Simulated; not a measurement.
**ErSe: single point with PBE**

Crystal: ErSe.

```
Er Se
1.0
     0.00000    2.83742    2.83742
     2.83742    0.00000    2.83742
     2.83742    2.83742    0.00000
Er Se
1 1
Direct
  0.00000 0.00000 0.00000
  0.50000 0.50000 0.50000
```

The cell comes from a database or a generator and needn't be the stable form of this composition.

```json
{
  "Program": "unnamed code",
  "Task": "single point",
  "Functional": "PBE",
  "Potentials or basis": "built-in PAW",
  "Cutoff": "420 eV (not typed: the program's choice for these potentials)",
  "k mesh": "7 × 7 × 7",
  "Occupations": "fermi-dirac, width 0.05 eV",
  "Spin": "collinear spin, ferromagnetic start",
  "Starting moments": "[1.5, 0.0] μB",
  "Fixed moment": "1.5 μB"
}
```

```yaml
Pressure: 6.3 GPa
Net_moment: 1.50 μB per cell
Absolute_moment: 1.92 μB per cell
Site_moments: Er +1.68; Se -0.02 μB
```

Run time: 3.3 s on 2 threads of Arm Neoverse V1, with other jobs on the host, peak memory 0.33 GiB.

Caveat: the magnetic or orbital state may not be the lowest; the total moment is fixed, so each spin has its own Fermi level; the thresholds are loose for stress. The state reached can hang on the start; a lower one may exist.
